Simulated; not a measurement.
# VClO (Pmmn): equation of state

The task here is to estimate one member of a computed series from the others.

Method: DFT PBE, scalar-relativistic, plane waves, PAW.

The runs add the D3(BJ) dispersion term to the functional named. Spin polarisation is switched off on purpose; where the compound carries moments, volume, stiffness and gap are then not the real material's.

## The structure to begin with

Symmetry: Pmmn, No. 59, orthorhombic system. The conventional cell has a = 3.049 Å, b = 3.839 Å, c = 7.502 Å, α = 90.00°, β = 90.00°, γ = 90.00°. V (site symmetry mm2) is surrounded by 4 O at 1.92 to 2.07 Å and 2 Cl at 2.33 Å. Cl (site symmetry mm2) has 2 V at 2.33 Å as nearest neighbours. Around O (site symmetry mm2) lie 4 V at 1.92 to 2.07 Å.

Coordinates:

```
CELL_PARAMETERS angstrom
3.04927 0.00000 0.00000
0.00000 3.83919 0.00000
0.00000 0.00000 7.50160
ATOMIC_POSITIONS crystal
V 0.00000 0.50000 0.09285
V 0.50000 0.00000 0.90715
Cl 0.50000 0.50000 0.32817
Cl 0.00000 0.00000 0.67183
O 0.50000 0.50000 0.90535
O 0.00000 0.00000 0.09465
```

This cell comes from an earlier session at PBE: 14.637 Å³/atom at 0.00 GPa, on a 10×8×4 mesh.

Volume factors to run: 0.980, 1.020, 0.960, 1.040.

Set-up of the first run:

Contents of input.yaml:

```yaml
crystal:
  lattice:
    - [3.0288084282, 0.0, 0.0]
    - [0.0, 3.8134183008, 0.0]
    - [0.0, 0.0, 7.4512482298]
  atoms:
    - { symbol: V, position: [0.0, 0.5, 0.0928457955] }
    - { symbol: V, position: [0.5, 0.0, 0.9071542045] }
    - { symbol: Cl, position: [0.5, 0.5, 0.3281717032] }
    - { symbol: Cl, position: [0.0, 0.0, 0.6718282968] }
    - { symbol: O, position: [0.5, 0.5, 0.905352235] }
    - { symbol: O, position: [0.0, 0.0, 0.094647765] }
basis:
  ecutwfc: 420
  ecutrho_ratio: 4
kpoints:
  mp_grid: { grid: [10, 8, 4] }
hamiltonian:
  xc: pbe
  dispersion: d3bj
scf:
  occupations: { method: gaussian, width: 0.05 }
output:
  forces: true
  stress: true
  eigenvalues: true
relax:
  f_tol: 0.01
  max_steps: 40
  cell: { stress_tol: 0.1, fix: [volume] }
```

Run with:

```console
> dft run input.yaml --threads 2 --pin off --max-ram 5120MiB --backend cpu --events-out ev --progress --plain --runs-dir out
```

Among the steps run: Volume × 0.980; At 1.020 of the relaxed volume; Volume × 0.960; Scaling the volume by 1.040.

One table of the session follows, with a row left open; its other results are not shown here.

It belongs to the step «Energy and pressure against volume». 

| volume (Å³/atom) | energy (meV/atom) | pressure (GPa) |
| --- | --- | --- |
| 14.051 | 2.73 | 1.67 |
| 14.344 | ? | ? |
| 14.637 | 0.00 | 0.00 |
| 14.929 | 0.54 | -0.54 |
| 15.222 | 1.92 | -0.93 |

Q: Estimate the row for volume (Å³/atom) = 14.344 from the others.

Worked estimate for «energy (meV/atom)». A straight line through the neighbours (14.051, 2.73) and (14.637, 0.00) gives 2.73 + (0.00 − 2.73) × (14.344 − 14.051) / (14.637 − 14.051) = 1.37; a parabola fitted to 3 rows on both sides gives 0.73.

As computed: energy (meV/atom): 0.61; pressure (GPa): 0.74. In «energy (meV/atom)» the line misses by +0.76 and the parabola by +0.12.

Timing: 5 of the runs behind this (inputs of 6 atoms) took 23 to 43 s of wall time each (median 29 s), on 2 threads of AMD EPYC 7R13 (Zen 3). The hosts were shared, and the program was a development build.
